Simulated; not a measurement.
As: the effect of functional

Crystal: As.

```
As
1.0
     2.72159    0.00000    0.00000
     0.00000    2.72159    0.00000
     0.00000    0.00000    2.72159
As
1
Direct
  0.50000 0.50000 0.50000
```

This isn't the form of As at room conditions, which is rhombohedral.

The cell isn't the ideal one: volume scaled by 1.02.

Alike in all runs:

| Property | Result |
| --- | --- |
| Program | unnamed code |
| Task | single point |
| Potentials or basis | all-electron LAPW, scalar-relativistic |
| Basis error allowed | 0.001 eV/atom |
| k mesh | 10 × 10 × 10 |
| Occupations | fermi-dirac, width 0.05 eV |
| Spin | no spin polarisation |

Question: One run gave: pressure -1.9 GPa. Which functional did it use?
A. r2SCAN
B. LDA
C. PBEsol

Answer: A.

```tsv
functional	cutoff	pressure (GPa)
LDA	233 eV (chosen from the basis error)	-4.7
PBEsol	233 eV (chosen from the basis error)	-3.1
r2SCAN	232 eV (chosen from the basis error)	-1.9
```

Wall-clock times: LDA single point, 3.3 s; PBEsol single point, 3.5 s; r2SCAN single point, 4 s. They ran on one thread of AMD EPYC 7R43 (Zen 3). This isn't a like-for-like benchmark. The hosts were shared, so the times are rough. The program was a development build.
